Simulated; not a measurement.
**LiVO2, settings compared**

input.yaml:

```yaml
crystal:
  lattice:
    - [2.852068, 0.0, 0.0]
    - [-1.426034, 2.46997, 0.0]
    - [-1.426034, 0.823323, 4.950102]
  atoms:
    - { symbol: V, position: [0.5, 0.5, 0.5] }
    - { symbol: O, position: [0.2418, 0.7582, 0.7254] }
    - { symbol: O, position: [0.7582, 0.2418, 0.2746] }
    - { symbol: Li, position: [0.0, 0.0, 0.0] }
  symmetry: { tolerance: 0.0003 }
kpoints:
  mp_grid: { grid: [7, 7, 7], shift: [0, 0, 0] }
magnetization:
  spin_polarized: false
scf:
  occupations: { method: fermi_dirac }
hamiltonian:
  pseudopotentials: { kind: paw }
  xc: pbe
basis:
  ecutwfc: 420
output:
  forces: true
  stress: true
  eigenvalues: true
```

Launch command:

```bash
dft run input.yaml --threads 1 --pin off --max-ram 2560MiB --backend cpu --events-out ev --progress --plain --runs-dir out
```

Origin of the cell: a database entry, scaled a little.

The smearing width isn't typed, so it takes its default of 0.1 eV.

Output of this run (shortened):

```
SCF iter   1: F=—  HF=-4255.824745 eV  Δρ=3.11e-3  dr2=1.67e-3
SCF iter   2: F=—  HF=-4255.825272 eV  Δρ=1.47e-3  dr2=6.19e-4
SCF iter   3: F=—  HF=-4255.825463 eV  Δρ=3.52e-4  dr2=1.20e-4
SCF iter   4: F=—  HF=-4255.825455 eV  Δρ=1.46e-4  dr2=1.81e-5
SCF iter   5: F=—  HF=-4255.825393 eV  Δρ=5.48e-5  dr2=1.54e-6
SCF iter   6: F=—  HF=-4255.825393 eV  Δρ=1.72e-5  dr2=1.06e-7
SCF iter   7: F=-4255.825393 eV  HF=-4255.825393 eV  Δρ=5.41e-6  dr2=7.49e-9
SCF 1 converged in 7 iterations: F = -4255.825393 eV  dr2 = 7.49e-9
SCF converged after 7 iterations
Free energy (F): -4255.825393 eV
Harris-Foulkes:  -4255.825393 eV  (|F-HF|=2.12e-9)
Internal energy: -4255.750582 eV  (E = F + TS)
E sigma→0 (E₀):  -4255.787987 eV
Entropy (-TS):   -0.074811 eV (-18.703 meV/atom)
Fermi energy:    12.132453 eV
--- Per-component energies (eV) ---
  E_band       = -270.545690
  E_kinetic    = 712.346050
  E_local      = -2095.450467  (includes V_loc(G=0)·N_el)
  E_nonlocal   = 16.380692
  E_hartree    = 873.366175
  E_xc         = -290.400254
  E_vxc        = -369.811976  (∫ρ·V_xc dr)
  E_paw        = -1449.465817  (= ΣΔE_a)
  E_vpaw       = -280.744879  (= ΣTr[D̂ρ^β])
  E_aug_tail   = 0.005205  (compensation charges beyond the density's cutoff)
  E_ewald      = -2022.532165
  E_smearing   = -0.074811  (= −TS)
  Σ components = -4255.825393   (vs F -4255.825393, Δ=0.00e0)
--- Forces (eV/Å), atoms counted from 1 ---
  atom   1  V      0.000000    -0.000000     0.000000
  atom   2  O      0.000000    -0.000000     1.283880
  atom   3  O      0.000000     0.000000    -1.283880
  atom   4  Li     0.000000    -0.000000     0.000000
  max |Σ_I F_I| component: 2.22e-16 eV/Å
--- Stress (GPa, compression-positive) ---
        0.260224      -0.000000       0.000000
        0.000000       0.260224      -0.000000
        0.000000      -0.000000       8.837747
  P = ⅓ Tr σ = 3.1194 GPa (31.194 kbar)
```

The same input was run again with these changes:

1. `scf.mixing.preconditioner` default → kerker_dos; `scf.convergence.dr2_threshold` default → 1.0e-09
2. `scf.occupations.method` fermi_dirac → cold; `scf.occupations.width` default → 0.005; `scf.mixing.preconditioner` default → local_kerker
3. `scf.eigensolver.kind` default → davidson; `accuracy` default → low
4. `hamiltonian.hubbard` default → { sites: [{ species: O, l: f, u_eff: 30.0 }] }; `scf.max_iter` default → 100

```csv
run,end,SCF iterations,P (GPa),max force component (eV/Å),moment (μB),ΔE(σ→0) (meV/atom)
base,converged,7,3.12,1.284,–,0
1,converged,11,3.12,1.284,–,0.00
2,converged,6,2.91,1.394,–,1.43
3,converged,7,3.12,1.284,–,0.00
4,input refused,0,–,–,–,–
```

Energies are compared only where functional, datasets, charge and starting cell are the same.

Caveats of the base run: no spin polarisation, so a magnetic state may lie lower; the k mesh is coarse if the cell is a metal.

Time of the base run: 1.5 s of wall time on 1 CPU thread(s) of a shared host, from the program's own first density.
